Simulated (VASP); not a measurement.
# CuRhO2 in VASP: a PBE single point

What does VASP give for CuRhO2, database structure, the cell held fixed? Runs: PBE. The results are then set beside those of the unnamed code for the same cell.

Program: VASP 6.6.1. PAW datasets, plane waves. No spin polarisation and no zero-point or thermal motion.

## (1) Starting point

The cell comes from an earlier relaxation with r2SCAN in another program, then strained, with the atoms relaxed again.

It is trigonal, R-3m (No. 166); a = 3.085 Å, c = 17.023 Å in the conventional setting, 11.70 Å³ an atom. Cu has 2 O at 1.83 Å; Rh has 6 O at 2.05 Å; O has 1 Cu at 1.83 Å and 3 Rh at 2.05 Å.

As a file:

```
CELL_PARAMETERS angstrom
1.54275 0.89071 5.67430
-1.54275 0.89071 5.67430
0.00000 -1.78141 5.67430
ATOMIC_POSITIONS crystal
Cu 0.00000 0.00000 0.00000
Rh 0.50000 0.50000 0.50000
O 0.89276 0.89276 0.89276
O 0.10724 0.10724 0.10724
```

## (2) PBE at this geometry

File INCAR:

```
ENCUT = 520.000000
SIGMA = 0.020000
EDIFF = 1.00e-07
GGA = PE
PREC = Accurate
IBRION = -1
ISIF = 2
ISMEAR = -1
NBANDS = 27
NELM = 120
NSW = 0
LASPH = .TRUE.
LCHARG = .TRUE.
LELF = .TRUE.
LWAVE = .FALSE.
LREAL = .FALSE.
```

File KPOINTS:

```
KPOINTS created by Atomic Simulation Environment
0
Gamma
10 10 10
0 0 0
```

File KPOINTS_OPT:

```
special points
11
Reciprocal
0.0000000000 0.0000000000 0.0000000000 1
0.5000000000 0.5000000000 0.5000000000 1
0.8169065081 0.1830934919 0.5000000000 1
0.5000000000 -0.1830934919 0.1830934919 1
0.5000000000 0.0000000000 0.0000000000 1
0.3415467460 -0.3415467460 0.0000000000 1
0.6584532540 0.0000000000 0.3415467460 1
0.5000000000 0.0000000000 0.5000000000 1
0.1000000000 0.4000000000 0.4000000000 1
-0.0052080000 0.3593750000 -0.3645830000 1
0.0963540000 0.4218750000 0.4218750000 1
```

File POSCAR:

```
Cu Rh O
 1.0000000000000000
     1.5427499017368966    0.8907070710600660    5.6743020732537337
    -1.5427499017368966    0.8907070710600660    5.6743020732537337
     0.0000000000000000   -1.7814141421201319    5.6743020732537337
 Cu  Rh  O
   1   1   2
Cartesian
  0.0000000000000000  0.0000000000000000  0.0000000000000000
  0.0000000000000000  0.0000000000000000  8.5114531098806001
  0.0000000000000001  0.0000000000000000 15.1973889541115064
  0.0000000000000000  0.0000000000000000  1.8255172656496981
```

The run uses the recommended PBE PAW datasets (38 valence electrons a neutral cell).

Started as:

```
$ mpirun -np 1 vasp_std
```

Standard output, without the iteration lines:

```text
POSCAR found type information on POSCAR CuRhO
 POSCAR found :  3 types and       4 ions
 LDA part: xc-table for (Slater+PW92), standard interpolation
 POSCAR, INCAR and KPOINTS ok, starting setup
 FFT: planning ... GRIDC
 FFT: planning ... GRID_SOFT
 FFT: planning ... GRID
 WAVECAR not read
 entering main loop
 Start KPOINTS_OPT (optional k-point list driver)
k-point batch [1-11\11]
```

OSZICAR:

```text
N       E                     dE             d eps       ncg     rms          rms(c)
DAV:   1     0.392043609681E+03    0.39204E+03   -0.21381E+04  6816   0.190E+03
DAV:   2     0.584967338003E+01   -0.38619E+03   -0.36816E+03  6615   0.463E+02
DAV:   3    -0.266459376542E+02   -0.32496E+02   -0.31396E+02  7435   0.137E+02
DAV:   4    -0.275928257472E+02   -0.94689E+00   -0.94179E+00  7565   0.241E+01
DAV:   5    -0.276171942475E+02   -0.24369E-01   -0.24362E-01  7572   0.390E+00    0.258E+01
DAV:   6    -0.257399485641E+02    0.18772E+01   -0.35644E+01  8599   0.115E+02    0.128E+01
DAV:   7    -0.233843656492E+02    0.23556E+01   -0.91206E+00  7724   0.114E+02    0.883E+00
DAV:   8    -0.234922267922E+02   -0.10786E+00   -0.14666E+00  8383   0.153E+01    0.464E+00
DAV:   9    -0.234695267496E+02    0.22700E-01   -0.24819E-01  8916   0.990E+00    0.138E+00
DAV:  10    -0.234423430891E+02    0.27184E-01   -0.92194E-02  8786   0.864E+00    0.197E-01
DAV:  11    -0.234424833179E+02   -0.14023E-03   -0.94120E-03  8631   0.104E+00    0.132E-01
DAV:  12    -0.234422677822E+02    0.21554E-03   -0.52875E-04  9567   0.426E-01    0.522E-02
DAV:  13    -0.234422485624E+02    0.19220E-04   -0.18164E-04  8881   0.411E-01    0.173E-02
DAV:  14    -0.234422460438E+02    0.25186E-05   -0.30913E-05  9475   0.130E-01    0.478E-03
DAV:  15    -0.234422459844E+02    0.59415E-07   -0.12832E-06  8567   0.193E-02    0.214E-03
DAV:  16    -0.234422459815E+02    0.28804E-08   -0.27404E-07  6260   0.136E-02
   1 F= -.23442246E+02 E0= -.23442246E+02  d E =-.152909E-09
       N       E                     dE             ncg
DAV:   1     0.839254820955E+04   -0.12286E+05      674
DAV:   2     0.439762719242E+04   -0.39949E+04      616
DAV:   3     0.408920991979E+04   -0.30842E+03      695
DAV:   4     0.408088406843E+04   -0.83259E+01      702
DAV:   5     0.408065810649E+04   -0.22596E+00      741
DAV:   6     0.408064771524E+04   -0.10391E-01      806
DAV:   7     0.408064740540E+04   -0.30984E-03      776
DAV:   8     0.408064739783E+04   -0.75668E-05      828
DAV:   9     0.408064739779E+04   -0.37480E-07      456
```

The lines after F= are the extra pass for the points of KPOINTS_OPT, at fixed density; their E is not a total energy.

Parts of OUTCAR:

```text
k-points           NKPTS =    116   k-points in BZ     NKDIM =    116   number of bands    NBANDS=     27

   NELECT =      38.0000    total number of electrons

   dimension x,y,z NGX =    48 NGY =   48 NGZ =   48
   dimension x,y,z NGXF=    96 NGYF=   96 NGZF=   96

  energy-cutoff  :      520.00
  volume of cell :       46.78
      direct lattice vectors                 reciprocal lattice vectors
     1.542749902  0.890707071  5.674302073     0.324096601  0.187117260  0.058744376
    -1.542749902  0.890707071  5.674302073    -0.324096601  0.187117260  0.058744376
     0.000000000 -1.781414142  5.674302073     0.000000000 -0.374234520  0.058744376

 k-points in reciprocal lattice and weights: KPOINTS created by Atomic Simulation Env
   0.00000000  0.00000000  0.00000000       0.001
   0.10000000  0.00000000  0.00000000       0.006
   0.20000000  0.00000000  0.00000000       0.006
   0.30000000  0.00000000  0.00000000       0.006
   0.40000000  0.00000000  0.00000000       0.006
   0.50000000  0.00000000  0.00000000       0.003
   0.10000000  0.10000000  0.00000000       0.006
   0.20000000  0.10000000  0.00000000       0.012
[... 108 more k-points ...]

 E-fermi :   6.5081

 k-point     1 :       0.0000    0.0000    0.0000
  band No.  band energies     occupation
      1     -40.4461      2.00000
      2     -40.4461      2.00000
      3     -40.3449      2.00000
      4     -14.0994      2.00000
      5     -12.7034      2.00000
      6      -2.1648      2.00000
      7      -0.6652      2.00000
      8      -0.6652      2.00000
      9       1.9466      2.00000
     10       2.4904      2.00000
     11       2.9239      2.00000
     12       2.9239      2.00000
     13       4.0414      2.00000
     14       4.0414      2.00000
     15       4.1774      2.00000
     16       4.1774      2.00000
     17       4.5535      2.00000
     18       4.5535      2.00000
     19       5.3735      2.00000
     20       8.3015      0.00000
     21       8.9713      0.00000
     22       8.9713      0.00000
     23      12.7132      0.00000
     24      14.2725      0.00000
     25      18.9841      0.00000
     26      22.6598      0.00000
     27      22.6602      0.00000

 k-point     2 :       0.1000    0.0000    0.0000
  band No.  band energies     occupation
      1     -40.4621      2.00000
      2     -40.4497      2.00000
      3     -40.3422      2.00000
      4     -14.0102      2.00000
      5     -12.7387      2.00000
      6      -2.0259      2.00000
      7      -0.7463      2.00000
      8      -0.5756      2.00000
      9       2.0052      2.00000
     10       2.1601      2.00000
     11       2.6118      2.00000
     12       2.9246      2.00000
     13       4.0827      2.00000
     14       4.1148      2.00000
     15       4.1685      2.00000
     16       4.2056      2.00000
     17       4.6957      2.00000
     18       4.8327      2.00000
     19       5.4039      2.00000
     20       8.4330      0.00000
     21       8.7129      0.00000
     22       8.8925      0.00000
     23      13.1391      0.00000
     24      14.4614      0.00000
     25      19.2677      0.00000
     26      20.6288      0.00000
     27      21.6336      0.00000

 k-point     3 :       0.2000    0.0000    0.0000
  band No.  band energies     occupation
      1     -40.5040      2.00000
      2     -40.4592      2.00000
      3     -40.3350      2.00000
      4     -13.7717      2.00000
      5     -12.8299      2.00000
      6      -1.6472      2.00000
      7      -0.8526      2.00000
      8      -0.3470      2.00000
      9       1.0763      2.00000
     10       2.1080      2.00000
     11       2.2801      2.00000
     12       3.1783      2.00000
     13       4.0758      2.00000
     14       4.1950      2.00000
     15       4.2090      2.00000
     16       4.3138      2.00000
     17       4.9093      2.00000
     18       5.3162      2.00000
     19       5.5106      2.00000
     20       8.1392      0.00000
     21       8.7161      0.00000
     22       8.8183      0.00000
     23      14.0268      0.00000
     24      14.9695      0.00000
     25      17.6922      0.00000
     26      20.1483      0.00000
     27      20.2354      0.00000

 k-point     4 :       0.3000    0.0000    0.0000
  band No.  band energies     occupation
      1     -40.5553      2.00000
      2     -40.4710      2.00000
      3     -40.3262      2.00000
      4     -13.4703      2.00000
      5     -12.9359      2.00000
      6      -1.1879      2.00000
      7      -0.8457      2.00000
      8      -0.0970      2.00000
      9       0.2553      2.00000
     10       1.7485      2.00000
     11       2.0192      2.00000
     12       3.4554      2.00000
     13       4.1347      2.00000
     14       4.3223      2.00000
     15       4.3873      2.00000
     16       4.4646      2.00000
     17       5.0705      2.00000
     18       5.5740      2.00000
     19       5.6645      2.00000
     20       7.8897      0.00000
     21       8.5851      0.00000
     22       9.0316      0.00000
     23      14.3012      0.00000
     24      15.1048      0.00000
     25      16.6950      0.00000
     26      18.9344      0.00000
     27      19.1402      0.00000

 k-point     5 :       0.4000    0.0000    0.0000
  band No.  band energies     occupation
      1     -40.5966      2.00000
      2     -40.4805      2.00000
      3     -40.3190      2.00000
      4     -13.2449      2.00000
      5     -12.9900      2.00000
      6      -1.2024      2.00000
      7      -0.5980      2.00000
      8       0.0443      2.00000
      9       0.1487      2.00000
     10       1.4172      2.00000
     11       1.6131      2.00000
     12       3.5591      2.00000
     13       4.3103      2.00000
     14       4.5480      2.00000
     15       4.5619      2.00000
     16       4.5940      2.00000
     17       5.2842      2.00000
     18       5.4786      2.00000
     19       5.7026      2.00000
     20       7.9737      0.00000
     21       8.5758      0.00000
     22       9.1736      0.00000
     23      12.6297      0.00000
     24      16.0017      0.00000
     25      17.4022      0.00000
     26      17.8737      0.00000
     27      18.4570      0.00000

[... the tables of k-points 6 to 116 left out ...]

  Total        1.3569906      1.3569906      2.1237411      0.0000000     -0.0000000      0.0000000
  in kB       46.4722069     46.4722069     72.7307423      0.0000000     -0.0000000      0.0000000
  external PRESSURE =      55.2250520 kB  Pullay stress =       0.0000000 kB

 POSITION                                       TOTAL-FORCE (eV/Angst)
 -----------------------------------------------------------------------------------
      0.00000      0.00000      0.00000         0.000000     -0.000000     -0.000000
      0.00000      0.00000      8.51145         0.000000      0.000000      0.000000
      0.00000      0.00000     15.19739         0.000000     -0.000000     -0.164441
      0.00000      0.00000      1.82552         0.000000     -0.000000      0.164441
 -----------------------------------------------------------------------------------
    total drift:                               -0.000000     -0.000000      0.000000

  FREE ENERGIE OF THE ION-ELECTRON SYSTEM (eV)
  ---------------------------------------------------
  free  energy   TOTEN  =       -23.4422459815 eV

  energy  without entropy=      -23.4422459814  energy(sigma->0) =      -23.44224598
```

Hardware: 1 MPI rank of Intel Xeon Platinum 8488C, shared host.

The levels at the points of KPOINTS_OPT are read from vasprun.xml.

Band energies at the special points (eV, zero at the top of v, the last band that the electrons fill by count):

```tsv
point	v−1	v	c	c+1
Γ	-1.59	-0.77	2.16	2.83
T	-1.15	-0.28	2.53	2.53
H_2	-0.50	-0.01	1.95	1.98
H_0	-0.50	-0.01	1.95	1.98
L	-0.62	-0.58	1.94	2.45
S_0	-0.48	-0.01	1.91	1.98
S_2	-0.48	-0.01	1.91	1.98
```

PBE gives an indirect gap of 0.69 eV, from (-0.01, 0.36, -0.36) to (0.10, 0.42, 0.42); the least direct gap is 1.04 eV. Pressure: 5.52 GPa, and the largest force is 0.164 eV/Å, on atom 3 (O).

Axes a, b and c in the maps are those of this run's conventional cell (a, b, c = 3.085, 3.085, 17.023 Å).

Density in a lattice plane of the grid's cell (edges 3.09 and 17.02 Å, at 0.000 of the third edge), which holds Cu and Rh and O.

Ten even steps from ' ' (0.03 e/Å³) to '@' (17.67 e/Å³):
```
            
==..      ..
            
            
            
            
            
            
..          
++--      --
..          
            
            
            
            
            
            
==..      ..
            
@@::      ::
```
Columns run along the first of these edges and rows up along the second, over one cell in 6 and 20 even steps from the bottom left corner. Atoms in the plane (fractional): Cu at (0.00, 0.00), Rh at (0.00, 0.50), O at (0.00, 0.89), O at (0.00, 0.11).

ELF in the same plane.

Values, 12 rows by 6 columns:
```
0.78 0.79 0.27 0.05 0.27 0.79
0.29 0.16 0.22 0.36 0.22 0.16
0.01 0.04 0.25 0.44 0.25 0.04
0.13 0.16 0.21 0.23 0.21 0.16
0.16 0.10 0.25 0.45 0.25 0.10
0.01 0.35 0.23 0.07 0.23 0.35
0.16 0.10 0.25 0.45 0.25 0.10
0.13 0.16 0.21 0.23 0.21 0.16
0.01 0.04 0.25 0.44 0.25 0.04
0.29 0.16 0.22 0.36 0.22 0.16
0.78 0.79 0.27 0.05 0.27 0.79
0.03 0.06 0.21 0.13 0.21 0.06
```
Columns run along the first of these edges and rows up along the second, over one cell in 6 and 12 even steps from the bottom left corner. Atoms in the plane (fractional): Cu at (0.00, 0.00), Rh at (0.00, 0.50), O at (0.00, 0.89), O at (0.00, 0.11).

Both are smooth fields of the valence electrons: close to the nuclei they are not physical.

Maxima of ELF outside the ion cores: 0.85 on the O–Cu line, 0.6 Å from O; 0.85 in the shell around O, 0.6 Å from O; 0.84 on the O–Rh line, 0.7 Å from O.

## (3) Results

```
level  gap (eV)  pressure (GPa)  largest force (eV/Å)  unnamed: gap (eV)  unnamed: pressure (GPa)  unnamed: force (eV/Å)
  PBE      0.69            5.52                 0.164              0.69                    5.04                 0.086
```

**Reading.** Forces up to 0.16 eV/Å (PBE) show atoms off their equilibrium places at that level. The two programs agree on the gap within 0.01 eV. Each program uses its own PAW datasets and cutoff. VASP's cell holds 38 valence electrons and the unnamed code's 48.

Run time: the PBE single point behind this (4 atoms in its input) took 7.6 min of wall time on one MPI rank of Intel Xeon Platinum 8488C. The machine was shared with other jobs.
